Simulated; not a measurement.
Input and command of a calculation (plane waves; scalar-relativistic PAW potentials unless the input names others):

```yaml
crystal:
  lattice:
    - [-5.4338342048, 5.4338342048, -5.4338342048]
    - [-5.4338342048, -5.4338342048, 5.4338342048]
    - [5.4338342048, 5.4338342048, 5.4338342048]
  atoms:
    - { symbol: Se, position: [-0.0010097275, -0.0007231537, 0.7495069157], spin: 0.2 }
    - { symbol: Si, position: [0.750547589, 0.2532692845, 0.7495153341] }
    - { symbol: Si, position: [0.7505909175, -0.0005921473, 0.0034202024] }
    - { symbol: Si, position: [0.499007496, 0.4993573276, 0.7496202752] }
    - { symbol: Si, position: [0.5012678495, 0.2476982537, -0.0020928601] }
    - { symbol: Si, position: [0.4990006654, -0.0007412206, 0.2495431824] }
    - { symbol: Si, position: [0.2529727037, 0.7509137421, 0.7495235139] }
    - { symbol: Si, position: [0.2472685996, 0.5016616519, -0.0020849195] }
    - { symbol: Si, position: [0.24743562, 0.2477309386, 0.2518750761] }
    - { symbol: Si, position: [0.2528528841, -0.0006384212, 0.5010974078] }
    - { symbol: Si, position: [-0.0010190426, 0.7509060499, 0.0034279966] }
    - { symbol: Si, position: [-0.0009702534, 0.4993531639, 0.2496647354] }
    - { symbol: Si, position: [-0.001072396, 0.2532504663, 0.5010893474] }
    - { symbol: Si, position: [0.7450197694, 0.7453182437, 0.2470819989] }
    - { symbol: Si, position: [0.744955022, 0.4969572001, 0.4955539497] }
    - { symbol: Si, position: [0.4966407383, 0.7453976597, 0.4955588912] }
    - { symbol: Si, position: [-0.0011254451, -0.0007042326, 0.4826130771], spin: 0.2 }
    - { symbol: Si, position: [0.7483145732, 0.2494887225, 0.4988865591] }
    - { symbol: Si, position: [0.7320952373, -0.0006577834, 0.749458155], spin: 0.2 }
    - { symbol: Si, position: [0.4981550145, 0.4985674233, 0.4994308585] }
    - { symbol: Si, position: [0.4997340256, 0.2499454583, 0.7495171479] }
    - { symbol: Si, position: [0.4997765689, -0.0006735665, 0.0001878125] }
    - { symbol: Si, position: [0.2491938534, 0.7487894734, 0.4989310804] }
    - { symbol: Si, position: [0.2495766058, 0.500081091, 0.7495239175] }
    - { symbol: Si, position: [0.265877923, 0.2662920375, 0.0164431627], spin: 0.2 }
    - { symbol: Si, position: [0.249619615, -0.0006998191, 0.2502801292] }
    - { symbol: Si, position: [-0.0010302112, 0.7322946602, 0.7494481358], spin: 0.2 }
    - { symbol: Si, position: [-0.001109698, 0.5001053182, 0.0002245696] }
    - { symbol: Si, position: [-0.0009665222, 0.2499577543, 0.2503221561] }
    - { symbol: Si, position: [0.7483871691, 0.7487916225, -0.0003425166] }
    - { symbol: Si, position: [0.7487783077, 0.4984884505, 0.248711485] }
    - { symbol: Si, position: [0.4981714201, 0.7490701241, 0.2486611779] }
  host:
    lattice:
      - [0.0, 2.7169171024, 2.7169171024]
      - [2.7169171024, 0.0, 2.7169171024]
      - [2.7169171024, 2.7169171024, 0.0]
    atoms:
      - { symbol: Si, position: [0.75, 0.75, 0.75] }
      - { symbol: Si, position: [0.5, 0.5, 0.5] }
total_charge: 1
basis:
  ecutwfc: "25.7 Ry"
  xc_grid: 2
kpoints:
  mp_grid: { grid: [3, 3, 3], shift: [0.0, 0.0, 0.0] }
hamiltonian:
  xc: pbesol
scf:
  occupations: { method: gaussian, width: 0.02 }
  initial_density: { chi_scale: 0.3 }
output:
  forces: true
  eigenvalues: true
magnetization:
  spin_polarized: true
```

```bash
dft run input.yaml --threads 4 --pin off --max-ram 8192MiB --backend cpu --events-out ev --progress --plain --runs-dir out
```

Abridged log:
```
Warning: basis.ecutwfc = 349.66631326 eV is below the records' recommended 420 eV, and the density's cutoff is lower with it unless basis.ecutrho_ratio is high enough to keep the records' density cutoff: compare with a run at a higher cutoff
Pseudopotentials: kind: paw
Pseudopotential: Se, paw, valence charge 16, recommended cutoff 420 eV (normal)
Pseudopotential: Si, paw, valence charge 4, recommended cutoff 420 eV (normal)
Functional definition: PBEsol
Crystal: 32 atoms, lattice volume = 641.770 Å³
Basis set: ecut = 349.66631326 eV, 9597 PW (Γ), exchange–correlation on 120×120×120 points (8 copies of the dense FFT grid, shifted against one another)
Bands: 102, of which v1, the nominal top of the filled ones, is band 70 counted from 1 (69 counted from 0)
Symmetry: 1 space group operations
Space group: P1 (ITA 1), of the structure as read, at distance tolerance 8.6e-5 Å
Magnetic group: BNS 1.1 (UNI 1), of the structure as read, at distance tolerance 8.6e-5 Å
k-points: 14 of 27 (time reversal used)
Initial density: superposition of atomic densities (chi_scale 0.3, normalization cell, long waves kept (reshape's long-wave potential 0.76 eV rms))
Starting moments: Σ|m| = 1 μB on 5 of 32 sites
Initial wavefunctions: pseudopotential atomic-orbital guess
Functional: x = pbesol(κ = 0.804, μ = 0.12345679), c = pbesol(β = 0.046)
SCF iter   1: F=—  HF=-24730.856268 eV  |F-HF|=—  |Δ(HF+E_count)|=         —  Δρ=3.91e-2 (↑3.91e-2 ↓3.74e-2) dr2=1.80e2  dr2_m=6.02e-2  M=0.333 μB ∫|m|=0.424 μB  β_m=0.30  ethr=3.10e-3  ⟨swp⟩=6.5  Hψ=13509  notcnv=0  defer=310
spin=Collinear: Resta preconditioning applied to the charge; magnetization (m = ρ↑ − ρ↓) channel mixes plain (no charge-response kernel on spin).
SCF iter   2: F=—  HF=-24705.840602 eV  |F-HF|=—  |Δ(HF+E_count)|=    2.50e1  Δρ=2.33e-2 (↑2.33e-2 ↓2.17e-2) dr2=4.03e1  dr2_m=3.42e-2  M=0.207 μB ∫|m|=0.229 μB  β_m=0.30  ethr=3.10e-3  ⟨swp⟩=3.5  Hψ=5939  notcnv=0  defer=703
SCF iter   3: F=—  HF=-24697.244034 eV  |F-HF|=—  |Δ(HF+E_count)|=    8.60e0  Δρ=1.09e-2 (↑1.09e-2 ↓1.00e-2) dr2=3.25e0  dr2_m=1.55e-2  M=0.369 μB ∫|m|=0.385 μB  β_m=0.30  ethr=3.10e-3  ⟨swp⟩=7.0  Hψ=7891  notcnv=0  defer=720
SCF iter   4: F=—  HF=-24696.224065 eV  |F-HF|=—  |Δ(HF+E_count)|=    1.02e0  Δρ=5.47e-3 (↑5.47e-3 ↓5.06e-3) dr2=6.90e-1  dr2_m=7.40e-3  M=0.403 μB ∫|m|=0.415 μB  β_m=0.30  ethr=2.34e-3  ⟨swp⟩=5.6  Hψ=5493  notcnv=0  defer=736
SCF iter   5: F=—  HF=-24696.102518 eV  |F-HF|=—  |Δ(HF+E_count)|=   1.22e-1  Δρ=1.68e-3 (↑1.62e-3 ↓1.68e-3) dr2=9.90e-2  dr2_m=3.72e-3  M=0.401 μB ∫|m|=0.413 μB  β_m=0.30  ethr=4.96e-4  ⟨swp⟩=2.3  Hψ=4655  notcnv=0  defer=730
SCF iter   6: F=—  HF=-24696.071204 eV  |F-HF|=—  |Δ(HF+E_count)|=   3.13e-2  Δρ=9.45e-4 (↑8.00e-4 ↓9.45e-4) dr2=1.56e-2  dr2_m=1.92e-3  M=0.398 μB ∫|m|=0.409 μB  β_m=0.30  ethr=7.12e-5  ⟨swp⟩=5.3  Hψ=4787  notcnv=0  defer=762
Mixer restart at iter 6: flushing history
spin-set hold released at iteration 6 (site moments contracting): the magnetisation degrees of freedom join the quasi-Newton model from the next iteration; the mixer history was flushed
SCF iter   7: F=—  HF=-24696.070779 eV  |F-HF|=—  |Δ(HF+E_count)|=   4.24e-4  Δρ=6.97e-4 (↑5.56e-4 ↓6.97e-4) dr2=7.08e-3  dr2_m=9.75e-4  M=0.399 μB ∫|m|=0.410 μB  β_m=0.54  ethr=1.12e-5  ⟨swp⟩=2.3  Hψ=3553  notcnv=0  defer=734
SCF iter   8: F=—  HF=-24696.073725 eV  |F-HF|=—  |Δ(HF+E_count)|=   2.95e-3  Δρ=2.13e-4 (↑1.77e-4 ↓2.13e-4) dr2=9.07e-4  dr2_m=5.03e-5  M=0.401 μB ∫|m|=0.413 μB  β_m=0.67  ethr=5.09e-6  ⟨swp⟩=2.2  Hψ=4147  notcnv=0  defer=734
SCF iter   9: F=—  HF=-24696.074544 eV  |F-HF|=—  |Δ(HF+E_count)|=   8.19e-4  Δρ=4.16e-5 (↑4.08e-5 ↓4.16e-5) dr2=5.72e-5  dr2_m=2.12e-6  M=0.402 μB ∫|m|=0.415 μB  β_m=0.84  ethr=6.52e-7  ⟨swp⟩=2.0  Hψ=3894  notcnv=0  defer=734
SCF iter  10: F=—  HF=-24696.074874 eV  |F-HF|=—  |Δ(HF+E_count)|=   3.30e-4  Δρ=8.38e-6 (↑7.67e-6 ↓8.38e-6) dr2=2.38e-6  dr2_m=8.73e-8  M=0.403 μB ∫|m|=0.416 μB  β_m=0.85  ethr=4.12e-8  ⟨swp⟩=2.2  Hψ=4385  notcnv=0  defer=734
SCF iter  11: F=—  HF=-24696.074875 eV  |F-HF|=—  |Δ(HF+E_count)|=   6.40e-7  Δρ=1.36e-6 (↑1.17e-6 ↓1.36e-6) dr2=4.13e-8  dr2_m=2.81e-9  M=0.403 μB ∫|m|=0.416 μB  β_m=0.91  ethr=7.19e-11  ⟨swp⟩=15.9  Hψ=22892  notcnv=0
SCF iter  12: F=—  HF=-24696.074875 eV  |F-HF|=—  |Δ(HF+E_count)|=   2.84e-8  Δρ=4.04e-7 (↑3.65e-7 ↓4.04e-7) dr2=5.26e-9  dr2_m=1.47e-10  M=0.403 μB ∫|m|=0.416 μB  β_m=0.96  ethr=2.97e-11  ⟨swp⟩=3.0  Hψ=6866  notcnv=0
SCF iter  13: F=-24696.074875 eV  HF=-24696.074875 eV  |F-HF|=3.64e-12  |Δ(HF+E_count)|=   3.29e-9  Δρ=6.40e-8 (↑6.40e-8 ↓5.91e-8) dr2=1.95e-10  dr2_m=2.98e-12  M=0.403 μB ∫|m|=0.415 μB  ethr=3.78e-12  ⟨swp⟩=2.3  Hψ=5156  notcnv=0
SCF 1 converged in 13 iterations: F = -24696.074875 eV  dr2 = 1.95e-10
SCF converged after 13 iterations
Magnetization: 0.4027 μB (69.7014 up, 69.2986 down)
Absolute magnetization: 0.4148 μB (∫|ρ↑−ρ↓|, with the PAW one-centre terms)
Spin contamination: 0.0004 ħ² per cell (⟨S²⟩ above its minimum at these occupations)
Per-site moments (μB) at R_I (Å): [(0.01341089, 1.03604125), (0.00077288, 0.96423308), (0.00077207, 0.96431173), (0.00531138, 0.96909524), (0.00076829, 0.96430539), (0.00531169, 0.96910213), (0.00076948, 0.96432863), (0.00077047, 0.96423753), (0.00076889, 0.96428859), (0.00077210, 0.96438627), (0.00076659, 0.96433844), (0.00531154, 0.96909054), (0.00077431, 0.96432120), (0.00077560, 0.96434165), (0.00076798, 0.96425026), (0.00077329, 0.96427866), (0.01442350, 0.96432120), (0.00200012, 0.96531328), (0.01442572, 0.96423308), (0.00199931, 0.96532278), (0.00200411, 0.96532566), (0.00200222, 0.9653 ...
Free energy (F): -24696.074875 eV
Harris-Foulkes:  -24696.074875 eV  (|F-HF|=3.64e-12)
Internal energy: -24696.072040 eV  (E = F + TS)
E sigma→0 (E₀):  -24696.073457 eV
Entropy (-TS):   -0.002834 eV (-0.089 meV/atom)
Fermi energy:    6.801543 eV
--- Forces (eV/Å), atoms counted from 1 ---
  atom   1  Se     0.00065464     0.00034571     0.00174528
  atom   2  Si    -0.00042260     0.00016884     0.00043466
  atom   3  Si     0.00118888     0.00073710    -0.00006598
  atom   4  Si    -0.00014084    -0.00309253    -0.00106311
  atom   5  Si    -0.00024532     0.00042082    -0.00008425
  atom   6  Si    -0.00086303    -0.00178536     0.00127006
  atom   7  Si     0.00122012    -0.00092690     0.00096853
  atom   8  Si    -0.00053382    -0.00056470    -0.00148984
  atom   9  Si     0.00044969    -0.00079469     0.00066543
  atom  10  Si     0.00038784    -0.00070810    -0.00027181
  atom  11  Si     0.00007039    -0.00089198     0.00019447
  atom  12  Si    -0.00072534    -0.00398629    -0.00112277
  atom  13  Si     0.00001043     0.00180559    -0.00024563
  atom  14  Si    -0.00061271     0.00095079     0.00235231
  atom  15  Si    -0.00038738    -0.00005438    -0.00005770
  atom  16  Si     0.00005040     0.00013673    -0.00029784
  atom  17  Si    -0.00218492    -0.00009743    -0.00231618
  atom  18  Si     0.00016379     0.00016057    -0.00074397
  atom  19  Si     0.00136884     0.00047559     0.00045252
  atom  20  Si    -0.00036873     0.00140285    -0.00043203
  atom  21  Si     0.00058374     0.00025471    -0.00000285
  atom  22  Si     0.00044768    -0.00126325     0.00083072
  atom  23  Si     0.00136255    -0.00038592     0.00035194
  atom  24  Si     0.00011986     0.00055703    -0.00078339
  atom  25  Si     0.00029756     0.00106991    -0.00116045
  atom  26  Si    -0.00014789     0.00034475    -0.00019573
  atom  27  Si    -0.00052417     0.00131905     0.00127471
  atom  28  Si    -0.00055849     0.00123606    -0.00109420
  atom  29  Si     0.00072914    -0.00059933    -0.00041908
  atom  30  Si     0.00051467     0.00115151    -0.00074228
  atom  31  Si    -0.00142247     0.00157270    -0.00011608
  atom  32  Si    -0.00048151     0.00104172     0.00216421
```

Apart from outputs, empty bands and the relaxation, which only the reference makes, the input differs from a reference run on usual settings in scf.initial_density.chi_scale: not typed → 0.3; basis.ecutwfc: 420 → "25.7 Ry". The reference, at the same geometry, ended its own course with largest force 0.004 eV/Å, no gap on the mesh. This run converged in 13 SCF iterations with an energy at zero smearing 4.60 meV/atom above the reference's, largest force 0.004 eV/Å, no gap on the mesh. Its cutoff is looser than usual, and the result moved.

The run took 89 s on 4 threads of Arm Neoverse V1 (shared host), peak memory 1.9 GiB.